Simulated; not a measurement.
**Calculated 37Cl nuclear quadrupole resonance for H8PdN2Cl6**

Cell: a Materials Project structure (computed, not necessarily an observed phase), atoms as given.

Space group Fm-3m (No. 225); a = 9.7642 Å.

```csv
site,Wyckoff,site symmetry,x,y,z
H,32f,.3m,0.8106,0.8106,0.6894
Pd,4a,m-3m,0.0000,0.0000,0.0000
N,8c,-43m,0.7500,0.7500,0.7500
Cl,24e,4m.m,0.5000,0.5000,0.7617
```

One atom of each set is listed; the run and its k-mesh use a cell of 17 atoms with edges of 6.90, 6.90, 6.90 Å.

Level of theory: DFT, r2SCAN, plane waves and PAW, scalar-relativistic, 500 eV cutoff, Γ-centred 5×5×5 k-points, Fermi–Dirac smearing 0.02 eV.

37Cl: I = 3/2, Q = -63.93 mb (year-2017 value). Static lattice, zero field.

Task: Predict the zero-field 37Cl lines of each site.

Result: For I = 3/2 there is one line, ν = (|C_Q|/2)(1 + η²/3)^½.

```tsv
site	atoms	V_zz (10²¹ V/m²)	C_Q (MHz)	η	line frequencies (MHz)
Cl	6	27.0	-41.7	0.00	20.8
```

Task: And for ³⁵Cl (I = 3/2, Q = -81.12 mb) on Cl?

Result: C_Q scales with Q to -52.9 MHz, with lines at 26.5 MHz.

An axis of threefold or higher order runs through Cl, so V_zz lies along it and η is zero.

Without spin–orbit coupling (the program notes it for Pd) the gradients can shift by some per cent, and by up to a factor of two, as the program warns.

The run behind this (17 atoms in its input) took 33 s of wall time on one thread of Arm Neoverse V1. Launch command: `dft run input.yaml --threads 1 --pin off --max-ram 2560MiB --backend cpu --events-out ev --progress --plain --runs-dir out`. The host was shared, and the program was a development build.
